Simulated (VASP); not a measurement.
# RbCl, self-consistent run: which settings are enough?

RbCl, P1 (no. 1), 2 atoms in the cell. PBE; PAW potentials Rb_sv, Cl (PBE set). VASP 6.6.1. The atoms are moved at random off their ideal places.

Wanted: energy within 1 meV/atom; forces within 0.005 eV/Å; pressure within 0.1 GPa.

POSCAR:
```
RbCl
1.0
    0.0000000000      3.2740000000      3.2740000000
    3.2740000000      0.0000000000      3.2740000000
    3.2740000000      3.2740000000      0.0000000000
Rb Cl
1 1
Direct
   -0.0028240000     -0.0005930000     -0.0008810000
    0.4999470000      0.5001750000      0.5041560000
```

## One numerical tag moved

| One numerical tag moved | Energy less reference (meV/atom) | Forces, largest deviation (eV/Å) | Pressure (GPa) | SCF iterations | Time (s) |
|---|---|---|---|---|---|
| default | 0.0 | 0.0000 | 1.17 | 14 | 62 |
| EBREAK = 1e-10 | 0.0 | 0.0000 | 1.17 | 14 | 64 |
| DEPER = 0.05 | 0.0 | 0.0000 | 1.17 | 13 | 74 |
| RANDOM_GENERATOR = pcg_32 | 0.0 | 0.0000 | 1.17 | 14 | 69 |
| LMAXPAW = -1 | -0.9 | 0.0002 | 1.14 | 14 | 55 |
| NDAV = 8 | 0.0 | 0.0000 | 1.17 | 14 | 67 |
| LDIAG = F | 0.0 | 0.0000 | 1.17 | 14 | 76 |
| LMAXPAW = 0 | 0.0 | 0.0000 | 1.17 | 14 | 78 |
| WEIMIN = 0.0 | 0.0 | 0.0000 | 1.17 | 14 | 84 |

Chosen: default; no other choice that stays within half of the tolerance saves 30 % of the time.

## The input

INCAR:
```
SYSTEM = RbCl
PREC = Accurate ; ENCUT = 520
EDIFF = 1E-7 ; ISMEAR = 0
SIGMA = 0.02 ; LREAL = .FALSE.
LASPH = .TRUE. ; ALGO = Normal
NELM = 100 ; ISIF = 2
LWAVE = .FALSE. ; LCHARG = .FALSE.
```

KPOINTS:
```
k-points
0
Gamma
  6 6 6
```

Commands:
```
cat potpaw_PBE.64/Rb_sv/POTCAR potpaw_PBE.64/Cl/POTCAR > POTCAR
mpirun -np 1 vasp_std > vasp.out
```

The chosen input took VASP 6.6.1 62 s on 1 core (Intel Xeon Platinum 8375C @ 2.90GHz (Ice Lake)), a shared host.
